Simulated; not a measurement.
# GaN with vanadium replacing Ga: field gradients at two levels of theory

Cell: a supercell of GaN (wurtzite type, P6_3mc) built from a structure deposited in the COD, with the ions relaxed around the defect (PBE).

```
CELL_PARAMETERS angstrom
6.36000 0.00000 0.00000
-3.18000 5.50792 0.00000
0.00000 0.00000 10.33200
ATOMIC_POSITIONS crystal
V 0.16667 0.33333 0.99695
Ga 0.16667 0.33333 0.49928
Ga 0.16271 0.83135 0.00176
Ga 0.16658 0.83329 0.49929
Ga 0.66865 0.33729 0.00176
Ga 0.66671 0.33342 0.49929
Ga 0.66865 0.83135 0.00176
Ga 0.66671 0.83329 0.49929
Ga 0.33466 0.16534 0.25018
Ga 0.33345 0.16655 0.74682
Ga 0.33466 0.66931 0.25018
Ga 0.33345 0.66689 0.74682
Ga 0.83069 0.16534 0.25018
Ga 0.83311 0.16655 0.74682
Ga 0.83333 0.66667 0.25191
Ga 0.83333 0.66667 0.74854
N 0.16667 0.33333 0.17948
N 0.16667 0.33333 0.68863
N 0.16606 0.83303 0.18843
N 0.16700 0.83350 0.68902
N 0.66697 0.33394 0.18843
N 0.66650 0.33300 0.68902
N 0.66697 0.83303 0.18843
N 0.66650 0.83350 0.68902
N 0.33294 0.16706 0.43765
N 0.32998 0.17002 0.93963
N 0.33294 0.66588 0.43765
N 0.32998 0.65996 0.93963
N 0.83412 0.16706 0.43765
N 0.84004 0.17002 0.93963
N 0.83333 0.66667 0.43936
N 0.83333 0.66667 0.93755
```

Atoms are numbered from 1 in the order listed; like atoms form one site, named after its first atom.

First run. All values are calculated (DFT, PBE, plane waves and PAW, scalar-relativistic, collinear spin, 420 eV cutoff, Γ-centred 4×4×2 k-points, Fermi–Dirac smearing 0.01 eV, cell charge +1), not measured. Start moments as typed (μB): 1 on each V, none on the rest.

```csv
site,atom,V_zz (10²¹ V/m²),η,m (μB)
V,1,0.007,0.00,0.73
Ga3,3,-3.48,0.73,0.00
Ga5,5,-3.48,0.73,0.00
Ga9,9,3.83,0.05,0.00
Ga11,11,3.83,0.05,0.00
Ga10,10,4.83,0.01,0.00
Ga12,12,4.83,0.01,0.00
Ga16,16,1.39,0.00,0.00
N17,17,-1.40,0.00,-0.02
N19,19,-0.23,0.26,0.00
N21,21,-0.23,0.26,0.00
N26,26,-1.56,0.40,-0.02
N28,28,-1.56,0.40,-0.02
N32,32,-0.37,0.00,0.00
```

Second run. The same atoms and settings, except that the functional is r2SCAN and the cutoff is 500 eV.

Q: Given the first result, estimate the second.

A: 

```
site  atom   V_zz     η  change of V_zz  m (μB)
   V     1   9.15  0.09               –    0.76
 Ga3     3  -3.15  0.63           +0.33    0.00
 Ga5     5  -3.92  0.53           -0.44    0.00
 Ga9     9   3.56  0.06           -0.27    0.00
Ga11    11   4.19  0.00           +0.36    0.00
Ga10    10   4.58  0.02           -0.25    0.00
Ga12    12   5.36  0.02           +0.53    0.00
Ga16    16   1.47  0.03           +0.08    0.00
 N17    17   1.31  0.85               –   -0.01
 N19    19  -0.22  0.68           +0.01    0.00
 N21    21   0.31  0.35               –    0.00
 N26    26  -1.42  0.95           +0.14   -0.02
 N28    28  -1.33  0.27           +0.23   -0.02
 N32    32  -0.35  0.62           +0.02    0.00
```

The largest change of V_zz along a kept axis is on Ga12, from 4.83 to 5.36. The whole tensor moves most on V, by 9.15 along its most changed direction. Small gradients that grow severalfold: V (0.007 to 9.15). In per cent, |V_zz| changes by -9 to +13 on Ga (all sites that start above 2). Where |V_zz| stays above 0.1 and the axes keep their order, η moves most on N32, from 0.00 to 0.62. On N28 V_xx and V_yy change places (or their axes turn by over 50°), so the two values of η hide a larger change. On N17, N21, V, N18 (not all in the table) the largest principal value lies along another axis in the second run, so the two V_zz can't be compared directly. The table leaves out 10 of the 24 sites, with |V_zz| up to 1.24; their tensors move by 0.08 at most along any direction. The statements above cover all sites. The first run finds no gap above 0.1 eV, the second does.

The defect repeats with the cell of 32 atoms, so it feels its images: sites between two images don't show the values beside a lone defect, and zeros or small values of η there can come from the images' arrangement. Ga and N carry a gradient in the pure host already, so the values there aren't the defect's effect alone. A uniform background compensates the cell's charge.
For the first run: The relaxation keeps the site symmetry 3m of the start, so the impurity can move only along its axis; a distortion that would localise the partly filled state isn't explored. The defect cell has no gap above 0.1 eV on its mesh, so the values can hang on the smearing and the k-mesh. The cell keeps the host's lattice, where the PBE pressure is 9 GPa (in a charged cell this depends on the convention for the mean potential).
For the second run: The relaxation keeps the site symmetry 3m of the start, so the impurity can move only along its axis; a start off the site could end lower. The electronic state that the run reached has lower symmetry than the atoms (orbital or charge order), so like atoms can differ and cubic sites can carry a gradient. The program didn't check the stability of this electronic state in full, so a lower one may lie near. With a gap of 0.2 eV on this mesh, small gradients can still move by 0.1 × 10²¹ V/m² or more as the k-mesh gets denser.

Run times: of two timed runs behind this (inputs of 32 atoms), the shorter took 2.6 min of wall time and the longer 14 min, on 4 threads of Arm Neoverse V2. Launch command: `dft run input.yaml --threads 4 --pin off --max-ram 8192MiB --backend cpu --events-out ev --progress --plain --runs-dir out`. The machines were shared, so the times are rough. The program was a development build.
